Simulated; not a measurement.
Single points with PBEsol, PAW, spin-restricted, at the geometries given.

Task: Rank them by pressure, from most stretched to most compressed.
A.
BN2 (420 eV, 8×8×8 mesh on the cell that ran, as a rule the primitive one, gaussian 0.0114 eV)
```
B N
1.0
     0.00000    2.91470    2.91470
     2.91470    0.00000    2.91470
     2.91470    2.91470    0.00000
B N
2 4
Direct
  0.00000 0.00000 0.00000
  0.25000 0.25000 0.25000
  0.62500 0.62500 0.62500
  0.12500 0.62500 0.62500
  0.62500 0.62500 0.12500
  0.62500 0.12500 0.62500
```
B.
SnAs (420 eV, 8×8×8 mesh on the cell that ran, as a rule the primitive one, methfessel-paxton 0.0187 eV)
```
Sn As
1.0
     0.00000    2.82659    2.82659
     2.82659    0.00000    2.82659
     2.82659    2.82659    0.00000
Sn As
1 1
Direct
  0.00000 0.00000 0.00000
  0.50000 0.50000 0.50000
```
C.
TlS (420 eV, 7×7×3 mesh on the cell that ran, as a rule the primitive one, cold 0.0251 eV)
Space group P3_121 (No. 152). a = 4.256 Å, b = 4.256 Å, c = 9.759 Å, α = 90.00°, β = 90.00°, γ = 120.00°
```csv
atom,site,symmetry,x,y,z
Tl,3a,.2.,0.3333,0.0000,0.3333
S,3b,.2.,0.2100,0.0000,0.8333
```

Result: A (-8.7 GPa), C (0.9 GPa), B (2.4 GPa).

Origins: TlS, a known structure type with other elements, at an estimated volume; SnAs, a database entry at a rescaled volume; BN2, a known structure type with other elements, at an estimated volume. Caveats for one or more cells: many states at the Fermi level without spin polarisation, so a magnetic state may lie lower.

Cost: 3 timed runs behind this (inputs of 2 to 6 atoms) needed 12 to 90 s of wall time each, on one thread (processor not recorded). Launch command of the longest: `dft run input.yaml --threads 1 --pin off --max-ram 2560MiB --backend cpu --events-out ev --progress --plain --runs-dir out`. The program was a development build.
